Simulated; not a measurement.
SiO2 with arsenic replacing Si: field gradients at two levels of theory

Cell: a supercell of SiO2 (quartz type, P3_221) built from a measured structure from the Crystallography Open Database (COD), with the ions relaxed around the defect (PBE).

```xyz
54
Lattice="7.3745 4.2577 0.0000 -7.3745 4.2577 0.0000 0.0000 0.0000 10.8168" Properties=species:S:1:pos:R:3 pbc="T T T"
As   -5.1234    4.4662    3.5641
Si   -5.0799    4.2160    9.0219
Si   -0.1532    4.2499    3.5770
Si   -0.1906    4.2638    9.0170
Si    4.7253    4.2248    3.5872
Si    4.7454    4.2649    8.9989
Si   -1.1220    1.9544    1.8042
Si   -1.2399    2.0978    7.2741
Si   -3.5133    6.2326    1.7151
Si   -3.6166    6.2153    7.2001
Si    1.3575    6.2558    1.8008
Si    1.2984    6.2112    7.2029
Si    1.3281    2.2394    0.0026
Si    1.2228    2.2991    5.5411
Si   -1.0306    6.6350   -0.0381
Si   -1.1676    6.5029    5.4007
Si   -3.5707    2.2522    0.0082
Si   -3.6191    2.2741    5.3678
O     0.9381    0.9588    4.6352
O     1.3358    1.0974    9.6653
O    -1.1008    5.4061    4.2021
O    -1.0320    5.5056    9.6207
O     3.7893    5.4184    4.1802
O     3.7593    5.3698    9.6611
O    -3.8608    4.6910    2.1657
O    -4.1717    4.8261    7.8212
O     0.7688    4.8546    2.3730
O     0.7747    4.7954    7.8117
O     5.6971    4.8123    2.4153
O     5.6276    4.9115    7.7990
O     2.8325    2.5072    0.5627
O     2.7740    2.4719    6.0022
O     0.4573    6.8477    0.5778
O     0.2995    6.7504    6.0418
O    -2.0612    2.4537    0.5726
O    -2.1358    2.5305    5.9889
O     0.3956    1.7288    1.2467
O     0.3222    2.0237    6.8586
O    -1.9962    6.1545    1.1673
O    -2.1447    5.9481    6.5779
O     2.8585    6.0175    1.2425
O     2.7730    5.9964    6.5527
O    -1.1041    3.0825    2.9738
O    -1.3048    3.2088    8.4640
O     3.7907    3.0387    2.9614
O     3.8332    3.0679    8.3911
O     1.3219    7.3155    3.0549
O     1.3530    7.3028    8.4088
O     0.8147    3.6561    4.7450
O     0.7385    3.6121   10.1846
O     5.6312    3.6373    4.8013
O     5.7866    3.7570   10.1422
O    -4.0961    3.7303    4.8000
O    -4.0972    3.6430   10.1828
```

Sites (sets of like atoms) are named by element and the number of their first atom in this list.

First run. Level of theory: DFT, PBE, plane waves and PAW, scalar-relativistic, collinear spin, 420 eV cutoff, Γ-centred 3×3×2 k-points, Fermi–Dirac smearing 0.01 eV. Start moments as typed (μB): 1 on each As, none on the rest.

```
site  atom  V_zz (10²¹ V/m²)     η  m (μB)
  As     1            -10.23  0.66    0.10
 Si4     4             -0.56  0.44    0.00
 Si6     6             -0.47  0.70    0.00
Si11    11             -0.88  0.82    0.00
 O19    19              9.52  0.78    0.21
 O21    21              9.42  0.23    0.00
 O22    22              9.17  0.25    0.00
 O25    25              8.75  0.99    0.22
 O26    26              9.41  0.24    0.00
 O38    38              8.65  0.41    0.01
 O40    40              9.24  0.27    0.00
 O47    47             12.54  0.33    0.04
 O49    49              9.51  0.14    0.00
 O53    53             12.96  0.32    0.03
```

Second run. The same atoms and settings, except that the functional is r2SCAN and the cutoff is 500 eV.

Q: Given the first result, estimate the second.

A: 

```tsv
site	atom	V_zz	η	change of V_zz	m (μB)
As	1	-11.92	0.57	-1.69	0.11
Si4	4	-0.53	0.45	+0.03	0.00
Si6	6	-0.47	0.61	0.00	0.00
Si11	11	-0.88	0.84	0.00	0.00
O19	19	9.74	0.76	+0.22	0.22
O21	21	9.28	0.23	-0.14	0.00
O22	22	9.03	0.25	-0.14	0.00
O25	25	9.05	0.94	+0.30	0.24
O26	26	9.28	0.24	-0.13	0.00
O38	38	8.56	0.43	-0.09	0.01
O40	40	9.10	0.27	-0.14	0.00
O47	47	12.78	0.33	+0.24	0.03
O49	49	9.37	0.14	-0.14	0.00
O53	53	13.17	0.31	+0.21	0.03
```

The largest change of V_zz is on As, from -10.23 to -11.92. In per cent, |V_zz| changes by +16 on As, -5 to 0 on Si, -2 to +3 on O (all sites that start above 0.5). The table leaves out 40 of the 54 sites, with |V_zz| up to 9.79; their tensors move by 0.14 at most along any direction. The statements above cover all sites.

The defect repeats with the cell of 54 atoms, so it feels its images: sites between two images don't show the values beside a lone defect, and zeros or small values of η there can come from the images' arrangement. O and Si carry a gradient in the pure host already, so the values there aren't the defect's effect alone. The run lost most of its start moments on As; a state with other moments may lie lower.
For the first run: The centre was started off its lattice site, so that it could distort. With a gap of 0.9 eV on this mesh, small gradients can still move by 0.1 × 10²¹ V/m² or more as the k-mesh gets denser.
For the second run: The program didn't check the stability of this electronic state in full, so a lower one may lie near.

Cost: of two timed runs behind this (inputs of 54 atoms), the shorter took 7.4 min of wall time and the longer 12 min, on 4 threads of Arm Neoverse V2 or Intel Xeon Platinum 8488C (Sapphire Rapids). Launch command: `dft run input.yaml --threads 4 --pin off --max-ram 10240MiB --backend cpu --events-out ev --progress --plain --runs-dir out`. The machines were shared, so the times are rough. The program was a development build.
